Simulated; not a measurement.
# Ta2O5 (P2/m): notebook

Runs on Ta2O5. Level: PBE+U. Tasks: density of states.

All numbers are computed with an electronic-structure code; they aren't measurements. Logs are shortened: lines on timing, memory, paths and dates and some standing lists are left out, and cuts for length are marked.

### Step 1. The structure

It takes space group P2/m (No. 10, monoclinic). The conventional cell has a = 3.841 Å, b = 3.863 Å, c = 6.778 Å, α = 90.00°, β = 105.57°, γ = 90.00°. Ta (site symmetry m) has 5 O at 1.90 to 2.00 Å as nearest neighbours. O (site symmetry 2/m) is surrounded by 2 Ta at 1.90 Å. O (site symmetry m) has 3 Ta at 1.98 to 2.21 Å as nearest neighbours. Around O (site symmetry m) lie 2 Ta at 1.93 Å.

The cell comes from a database or a generator and needn't be the stable form of this composition.

### Step 2. Density of states, PBE+U

input.yaml

```yaml
crystal:
  lattice:
    - [3.8414080139, 0.0, 0.0]
    - [0.0, 3.86271575, 0.0]
    - [-1.8189421445, 0.0, 6.5289594201]
  atoms:
    - { symbol: Ta, position: [0.35046927, 0.0, 0.20868547] }
    - { symbol: Ta, position: [0.64953073, 0.0, 0.79131453] }
    - { symbol: O, position: [0.5, 0.0, 0.5] }
    - { symbol: O, position: [0.81023943, 0.0, 0.12937875] }
    - { symbol: O, position: [0.18976057, 0.0, 0.87062125] }
    - { symbol: O, position: [0.3378757, 0.5, 0.20167071] }
    - { symbol: O, position: [0.6621243, 0.5, 0.79832929] }
hamiltonian:
  xc: pbe
  pseudopotentials: { kind: paw }
  hubbard: { sites: [{ species: Ta, l: d, u_eff: 3.0 }] }
kpoints:
  mp_grid: { grid: [5, 5, 3] }
scf:
  occupations: { method: fermi_dirac, width: 0.05 }
  n_extra_bands: 17
output:
  forces: true
  stress: true
  eigenvalues: true
  dos: { projected: false, de: 0.05, nscf_kmesh: { grid: [8, 8, 5] } }
  write_density: true
  write_potential: true
  elf: true
  volumetric_format: npy
```

Potentials or basis: built-in PAW.

Command:

```
> dft run input.yaml --threads 4 --pin off --max-ram 11264MiB --backend cpu --events-out ev --progress --plain --runs-dir out
```

The program printed:

```text
Warning: RAYON_NUM_THREADS=4 ignored (pool sized by the plan → 4); use --threads N
Ta: projections on atomic orbitals take those of the free atom [Kr 4d10 4f14] 5s2 5p6 5d3 6s2, of charge +0.00 (hamiltonian.pseudopotentials.projection_atoms); the dataset's partial waves leave at most 6.0e-5 of an orbital's norm unspanned inside its sphere
O: projections on atomic orbitals take those of the free atom [He] 2s2 2p4, of charge +0.00 (hamiltonian.pseudopotentials.projection_atoms); the dataset's partial waves leave at most 1.9e-8 of an orbital's norm unspanned inside its sphere
scf.n_extra_bands = 17 over 28 filled bands (N_el = 56.0): the run solves 45 bands
Engine: dft, aarch64-unknown-linux-gnu
Pseudopotentials: kind: paw
Pseudopotential: Ta, paw, valence charge 13, recommended cutoff 420 eV (normal), Ta.paw
Pseudopotential: O, paw, valence charge 6, recommended cutoff 420 eV (normal), O.paw
Functional definition: PBE
  parameter kappa = 0.804
  parameter beta = 0.06672455060314922
  exchange = pbe_x(kappa = kappa, mu = beta*pi^2/3)
  correlation = pbe_c(beta = beta)
Crystal: 7 atoms, lattice volume = 96.878 Å³
Basis set: ecut = 420 eV, 1913 PW (Γ), exchange–correlation on 54×54×96 points (8 copies of the dense FFT grid, shifted against one another)
Bands: 45, of which v1, the nominal top of the filled ones, is band 28 counted from 1 (27 counted from 0)
Symmetry: 4 space group operations
Space group: P2/m (ITA 10), of the structure as read, at distance tolerance 4.6e-5 Å
k-points: 24 of 75
Non-local potential: Ta, projectors of the file, l = 0: 3, l = 1: 2, l = 2: 2, l = 3: 1
Non-local potential: O, projectors of the file, l = 0: 2, l = 1: 2, l = 2: 1
PAW form: soft (Blöchl's): semilocal exchange-correlation on the pseudo side does not see the compensation charge
PAW one-centre angular grid: Ta, 590 points (default); XC on 64 Gauss nodes
PAW one-centre angular grid: O, 110 points (default); XC on 64 Gauss nodes
Initial density: superposition of atomic densities (chi_scale 0.1, normalization cell, long waves of neutral atoms under a Hubbard term (reshape's long-wave potential 0.02 eV rms, cloud 2.36 Å wide))
Initial wavefunctions: pseudopotential atomic-orbital guess
Functional: x = pbe(κ = 0.804, μ = 0.2195149727645171), c = pbe(β = 0.06672455060314922)
SCF iter   1: F=—  HF=-22704.536111 eV  |F-HF|=—  |Δ(HF+E_count)|=         —  Δρ=8.45e-2  dr2=6.58e0  ethr=3.10e-3  ⟨swp⟩=6.0  Hψ=4557  notcnv=0  defer=59
preconditioner: auto → Resta (q_TF=auto, 2.490 Å⁻¹)  ε∞=3.2  [insulator: Δε(μ)=3.666 eV  Ē_g=15.965 eV  σ=0.050 eV  W_gap=1.00  n_scr=26 (ndim 8)  ℏωp=23.9 eV  f_vac=0.086  D(μ)=0.00/eV (n_scr^D=0)  ε∞_Penn≈3.2]
SCF iter   2: F=—  HF=-22703.257180 eV  |F-HF|=—  |Δ(HF+E_count)|=    1.28e0  Δρ=4.31e-2  dr2=9.50e-1  ethr=3.10e-3  ⟨swp⟩=2.1  Hψ=1914  notcnv=0  defer=247
SCF iter   3: F=—  HF=-22703.166715 eV  |F-HF|=—  |Δ(HF+E_count)|=   9.05e-2  Δρ=1.96e-2  dr2=2.95e-1  ethr=1.70e-3  ⟨swp⟩=2.0  Hψ=1335  notcnv=0  defer=247
SCF iter   4: F=—  HF=-22703.162910 eV  |F-HF|=—  |Δ(HF+E_count)|=   3.80e-3  Δρ=5.05e-3  dr2=2.29e-2  ethr=5.27e-4  ⟨swp⟩=3.2  Hψ=2001  notcnv=0  defer=235
SCF iter   5: F=—  HF=-22703.163944 eV  |F-HF|=—  |Δ(HF+E_count)|=   1.03e-3  Δρ=2.08e-3  dr2=4.39e-3  ethr=4.09e-5  ⟨swp⟩=2.0  Hψ=1479  notcnv=0  defer=235
SCF iter   6: F=—  HF=-22703.167241 eV  |F-HF|=—  |Δ(HF+E_count)|=   3.30e-3  Δρ=5.79e-4  dr2=5.20e-4  ethr=7.83e-6  ⟨swp⟩=2.0  Hψ=1263  notcnv=0  defer=235
SCF iter   7: F=—  HF=-22703.168028 eV  |F-HF|=—  |Δ(HF+E_count)|=   7.88e-4  Δρ=1.16e-4  dr2=2.27e-5  ethr=9.28e-7  ⟨swp⟩=2.0  Hψ=1243  notcnv=0  defer=235
SCF iter   8: F=—  HF=-22703.168081 eV  |F-HF|=—  |Δ(HF+E_count)|=   5.24e-5  Δρ=1.20e-4  dr2=1.20e-5  ethr=4.05e-8  ⟨swp⟩=2.1  Hψ=1413  notcnv=0  defer=235
SCF iter   9: F=—  HF=-22703.168079 eV  |F-HF|=—  |Δ(HF+E_count)|=   1.81e-6  Δρ=1.80e-5  dr2=2.12e-7  ethr=2.15e-8  ⟨swp⟩=2.0  Hψ=1292  notcnv=0  defer=235
SCF iter  10: F=-22703.168080 eV  HF=-22703.168080 eV  |F-HF|=4.90e-8  |Δ(HF+E_count)|=   6.76e-7  Δρ=4.38e-6  dr2=1.53e-8  ethr=1.79e-10  ⟨swp⟩=16.4  Hψ=8016  notcnv=0
SCF 1 converged in 10 iterations: F = -22703.168080 eV  dr2 = 1.53e-8
NSCF: frozen V_eff on 105 k-points
SCF converged after 10 iterations
Free energy (F): -22703.168080 eV
Harris-Foulkes:  -22703.168080 eV  (|F-HF|=4.90e-8)
Internal energy: -22703.168080 eV  (E = F + TS)
E sigma→0 (E₀):  -22703.168080 eV
Fermi energy:    8.580565 eV
--- Per-component energies (eV) ---
  E_band       = -544.024594
  E_kinetic    = 1602.657466
  E_local      = -4421.821755  (includes V_loc(G=0)·N_el)
  E_nonlocal   = 268.106354
  E_hartree    = 1642.308275
  E_xc         = -803.313958
  E_vxc        = -875.197360  (∫ρ·V_xc dr)
  E_hubbard    = 5.914568  (on-site DFT+U / exact-exchange correction)
  E_vhub       = 3.590111  (the Hubbard potential's part of the band-sum identity)
  E_paw        = -17585.000061  (= ΣΔE_a)
  E_vpaw       = -405.988942  (= ΣTr[D̂ρ^β])
  E_aug_tail   = 0.012503  (compensation charges beyond the density's cutoff)
  E_ewald      = -3412.031471
  E_smearing   = -0.000000  (= −TS)
  E_closure    = -0.000000  (closes the sum)
  Σ components = -22703.168080   (vs F -22703.168080, Δ=0.00e0)
--- Forces (eV/Å), atoms counted from 1 ---
  atom   1  Ta     0.00183580    -0.00000000    -0.00809672
  atom   2  Ta    -0.00183580     0.00000000     0.00809672
  atom   3  O      0.00000000     0.00000000     0.00000000
  atom   4  O      0.01849122    -0.00000000    -0.03029165
  atom   5  O     -0.01849122     0.00000000     0.03029165
  atom   6  O      0.00418396     0.00000000     0.01715635
  atom   7  O     -0.00418396    -0.00000000    -0.01715635
  max |Σ_I F_I| component: 0.00e0 eV/Å
--- Stress (GPa, compression-positive) ---
        5.937563       0.000000      -0.021916
        0.000000       5.519184       0.000000
       -0.021916       0.000000       5.160734
  P = ⅓ Tr σ = 5.5392 GPa (55.392 kbar)
--- Band table (eV; the first three rows and the last of 24) ---
  k-point 0: bands = ["-61.0352", "-61.0248", "-27.7772", "-27.6053", "-27.5498", "-27.5414", "-27.4113", "-27.3916", "-11.2419", "-10.3595", "-9.7156", "-9.6293", "-9.6183", "2.1809", "2.2287", "2.4045", "4.0894", "4.2200", "4.7206", "4.8055", "5.1228", "5.4718", "5.7904", "6.2336", "6.3075", "6.4720", "6.6205", "6.6799", "9.9548", "10.3344", "10.4736", "11.9250", "11.9419", "12.5214", "13.4886", "14.6262", "14.7182", "15.4100", "15.6500", "17.6776", "18.2737", "20.2284", "21.7385", "21.9378", "22.4134"]
  k-point 1: bands = ["-61.0348", "-61.0264", "-27.7305", "-27.6079", "-27.5915", "-27.5459", "-27.4090", "-27.3939", "-11.1155", "-10.3659", "-9.9242", "-9.6637", "-9.5151", "1.4336", "2.2897", "3.3490", "4.1458", "4.4864", "4.5307", "4.6667", "4.9618", "5.5433", "5.9673", "6.2942", "6.3130", "6.3458", "6.5030", "6.5848", "9.9262", "10.3654", "10.4054", "11.8935", "12.0929", "13.1369", "13.3780", "13.8167", "14.8872", "15.0207", "15.7685", "17.1547", "19.4722", "20.5448", "21.2546", "21.5615", "22.1388"]
  k-point 2: bands = ["-61.0344", "-61.0254", "-27.7752", "-27.6036", "-27.5482", "-27.5398", "-27.4510", "-27.4303", "-11.1747", "-10.3329", "-9.6739", "-9.2825", "-9.1997", "2.1955", "2.2612", "2.4372", "3.3360", "3.9554", "4.2285", "4.2498", "4.8169", "5.1192", "5.3950", "5.5742", "5.6088", "6.0303", "6.0986", "6.4672", "11.0191", "11.3872", "11.4652", "11.9934", "12.3868", "12.9547", "13.5013", "14.8083", "15.4200", "16.0220", "17.1342", "18.0201", "18.4161", "19.3987", "21.8346", "22.1885", "22.8876"]
  k-point 23: bands = ["-61.0297", "-61.0279", "-27.7640", "-27.7211", "-27.6068", "-27.5516", "-27.5037", "-27.4955", "-10.2431", "-9.7533", "-9.5155", "-8.4483", "-8.3986", "1.1084", "1.9483", "2.0066", "2.1608", "2.3124", "2.5619", "2.8423", "3.1626", "3.7086", "4.4372", "5.0563", "5.2539", "6.5152", "7.0541", "7.1801", "10.8425", "12.4811", "12.8370", "13.2477", "13.5699", "13.8552", "14.6266", "15.4074", "16.3030", "17.4266", "18.8968", "19.0308", "19.3267", "19.3574", "20.2849", "21.0021", "21.8676"]
Occupation matrices written to <dir>
```

rho_z.tsv:

```text
# z_ang	rho[e/angstrom^3]
# format = dft-planar-average/11
# lattice	3.841408014	0.000000000	0.000000000
# lattice	0.000000000	3.862715750	0.000000000
# lattice	-1.818942145	0.000000000	6.528959420
# sites	7
# site	73	0.966708666	0.000000000	1.362498965
# site	73	1.055757203	0.000000000	5.166460455
# site	8	1.011232935	0.000000000	3.264479710
# site	8	2.877127779	0.000000000	0.844708609
# site	8	-0.854661909	0.000000000	5.684250812
# site	8	0.931091068	1.931357875	1.316699882
# site	8	1.091374801	1.931357875	5.212259538
0.000000	1.745109e-1
0.141200	1.925355e-1
0.282400	2.512505e-1
0.423600	3.629206e-1
0.564800	5.337795e-1
0.706000	7.492986e-1
0.847200	9.796293e-1
0.988400	1.180457e0
1.129600	1.299630e0
1.270800	1.314762e0
1.412000	1.245155e0
1.553200	1.113521e0
1.694400	9.253108e-1
1.835600	6.990544e-1
1.976800	4.791143e-1
2.118000	3.052634e-1
2.259200	1.939241e-1
2.400400	1.416793e-1
2.541600	1.330044e-1
2.682800	1.536541e-1
2.824000	2.025185e-1
2.965200	2.804741e-1
3.106400	3.709572e-1
3.247600	4.429068e-1
3.388800	4.699965e-1
3.530000	4.429068e-1
3.671200	3.709572e-1
3.812400	2.804741e-1
3.953600	2.025185e-1
4.094800	1.536541e-1
4.236000	1.330044e-1
4.377200	1.416793e-1
4.518400	1.939241e-1
4.659600	3.052634e-1
4.800800	4.791143e-1
4.942000	6.990544e-1
5.083200	9.253108e-1
5.224400	1.113521e0
5.365600	1.245155e0
5.506800	1.314762e0
5.648000	1.299630e0
5.789200	1.180457e0
5.930400	9.796293e-1
6.071600	7.492986e-1
6.212800	5.337795e-1
6.354000	3.629206e-1
6.495200	2.512505e-1
6.636400	1.925355e-1
```

Run time: 5.9 s. Hardware: 4 threads of Arm Neoverse V1, shared host; peak memory 0.67 GiB.

What came out:

- Free energy: -22703.1681 eV
- Pressure: 5.5 GPa
- Largest force: 0.035 eV/Å
- Band gap on the k mesh: 2.75 eV, indirect (least direct gap 3.27 eV)

Forces on the atoms (eV/Å):
```
Ta   0.002  0.000 -0.008
Ta  -0.002  0.000  0.008
O    0.000  0.000  0.000
O    0.018  0.000 -0.030
O   -0.018  0.000  0.030
O    0.004  0.000  0.017
O   -0.004  0.000 -0.017
```

States per cell in windows of 1 eV (zero at the valence-band top; states under -8 eV left out):
```csv
from (eV),total
-8.0,0.00
-7.0,0.22
-6.0,4.03
-5.0,4.26
-4.0,5.36
-3.0,6.09
-2.0,4.62
-1.0,5.31
0.0,0.13
1.0,0.00
2.0,0.04
3.0,2.45
4.0,2.83
5.0,5.00
6.0,2.85
7.0,2.04
```

Eigenvalues of the final occupation matrices:
```tsv
site	spin	trace	eigenvalues
site 1	1	1.37	0.21 0.25 0.26 0.31 0.34
site 2	1	1.37	0.21 0.25 0.26 0.31 0.34
```

Caveat: odd divisions of the mesh miss points on the zone boundary, where band edges often lie, so the gap on the mesh can be too wide; the pressure holds a Pulay correction of +0.6 GPa for the finite cutoff; spin-orbit coupling is left out, which moves the levels of the heavy elements; the density of states is complete only up to the lowest level of the last band computed.

(Part 1 of 2 ends here.)
